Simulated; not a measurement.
Wanted: the native input for a run.

```
Task                : single point
Functional          : PBE
Potentials or basis : built-in PAW
Cutoff              : 420 eV (not typed: the program's choice for these potentials)
k mesh              : 5 × 5 × 4
Occupations         : fermi-dirac, width 0.05 eV
Spin                : no spin polarisation
```

Nb2O5:

```
Nb O
1.0
     3.09110   -2.62631    0.00000
     3.09110    2.62631    0.00000
    -2.80016    0.00000    5.33597
Nb O
2 5
Direct
  0.15030 0.22909 0.29506
  0.77091 0.84970 0.70494
  0.36268 0.79107 0.35373
  0.76211 0.88408 0.03605
  0.11592 0.23789 0.96395
  0.20893 0.63732 0.64627
  0.71714 0.28286 0.50000
```

The cell comes from a database or a generator and needn't be the stable form of this composition.

The cell isn't the ideal one: strained by +4 %.

The input as run:

input.yaml

```yaml
crystal:
  lattice:
    - [3.091102, -2.626306, 0.0]
    - [3.091102, 2.626306, 0.0]
    - [-2.800159, 0.0, 5.33597272]
  atoms:
    - { symbol: Nb, position: [0.150302, 0.229092, 0.295059] }
    - { symbol: Nb, position: [0.770908, 0.849698, 0.704941] }
    - { symbol: O, position: [0.362684, 0.791066, 0.353734] }
    - { symbol: O, position: [0.762114, 0.88408, 0.036049] }
    - { symbol: O, position: [0.11592, 0.237886, 0.963951] }
    - { symbol: O, position: [0.208934, 0.637316, 0.646266] }
    - { symbol: O, position: [0.71714, 0.28286, 0.5] }
hamiltonian:
  xc: pbe
  pseudopotentials: { kind: paw }
kpoints:
  mp_grid: { grid: [5, 5, 4] }
scf:
  occupations: { method: fermi_dirac, width: 0.05 }
output:
  forces: true
  stress: true
  eigenvalues: true
```

Potentials or basis: built-in PAW.

Command:

```sh
$ dft run input.yaml --threads 4 --pin off --max-ram 11264MiB --backend cpu --events-out ev --progress --plain --runs-dir out
```

It gave:

```yaml
Pressure: -14.3 GPa
Largest_force: 1.471 eV/Å
Band_gap_on_the_k_mesh: 1.91 eV, indirect (least direct gap 2.13 eV)
```

Caveat: odd divisions of the mesh miss points on the zone boundary, where band edges often lie, so the gap on the mesh can be too wide; the pressure holds a Pulay correction of +0.7 GPa for the finite cutoff; forces of over 1 eV/Å show positions far from the minimum, so gaps and moduli don't describe the material at rest.

Wall time 2.4 s on 4 threads of Arm Neoverse V2, with other jobs on the host, peak memory 0.3 GiB.
